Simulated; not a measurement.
# Step by step: ZrIr, relaxation of cell and atoms

Method: DFT, PBE, all-electron LAPW, scalar-relativistic.

Command: `dft run input.yaml --threads 1 --pin off --max-ram 2048MiB --backend cpu --events-out ev --progress --plain --runs-dir out` The run took 100 s on 1 thread of Arm Neoverse V1, on a shared host, peak memory 0.41 GiB.

```yaml
crystal:
  lattice:
    - [3.4042201146, 0.0, 0.0]
    - [0.0, 3.4042201146, 0.0]
    - [0.0, 0.0, 3.4042201146]
  atoms:
    - { symbol: Zr, position: [0.5, 0.5, 0.5] }
    - { symbol: Ir, position: [0.0, 0.0, 0.0] }
kpoints:
  mp_grid: { grid: [10, 10, 10] }
scf:
  occupations: { method: fermi_dirac, width: 0.05 }
hamiltonian:
  xc: pbe
  pseudopotentials: { kind: all_electron, lapw: { basis_error: 0.001 } }
output:
  forces: true
  stress: true
relax:
  f_tol: 0.005
  max_steps: 80
  cell: {}
```

Spin polarisation is left out, and whether a magnetic state lies lower isn't shown here.

Spin–orbit coupling is left out, though it moves levels of the heavy atoms by tenths of an eV or more.

The cell comes from COD entry 1523583, which wasn't checked; take it as a given geometry. The listed cell was then made from it by scaling, straining or moving an atom.

Each frame lists the cell vectors (Å), then Cartesian positions (Å); symmetry keeps all forces zero. Free energies count from the first step, -582954.5133 eV.

The walk took 6 evaluations in all; steps that aren't listed are left out.

Step 1: E = 0.0 meV, P = -13.90 GPa

```
cell 3.4042 0.0000 0.0000 0.0000 3.4042 0.0000 0.0000 0.0000 3.4042
Zr    1.7021    1.7021    1.7021
Ir    0.0000    0.0000    0.0000
```

Step 2: E = -72.4 meV, P = 13.32 GPa

```
cell 3.2383 0.0000 0.0000 0.0000 3.2383 0.0000 0.0000 0.0000 3.2383
Zr    1.6191    1.6191    1.6191
Ir    0.0000    0.0000    0.0000
```

Step 3:

```
cell 3.3153 0.0000 0.0000 0.0000 3.3153 0.0000 0.0000 0.0000 3.3153
Zr    1.6577    1.6577    1.6577
Ir    0.0000    0.0000    0.0000
```

Task: Give the energy, pressure of step 3.

Result: E = -155.2 meV, P = -1.72 GPa
```
Zr    1.6577    1.6577    1.6577
Ir    0.0000    0.0000    0.0000
```

Task: How does the relaxation end?

Result: It converges, with a = 3.305 Å, b = 3.305 Å, c = 3.305 Å, α = 90.00°, β = 90.00°, γ = 90.00° (conventional cell, space group Pm-3m). The last solve (on a basis chosen afresh for the final cell, so its energy is not quite comparable) gives E = -157.0 meV, P = 0.00 GPa:
```
cell 3.3052 0.0000 0.0000 0.0000 3.3052 0.0000 0.0000 0.0000 3.3052
Zr    1.6526    1.6526    1.6526
Ir    0.0000    0.0000    0.0000
```
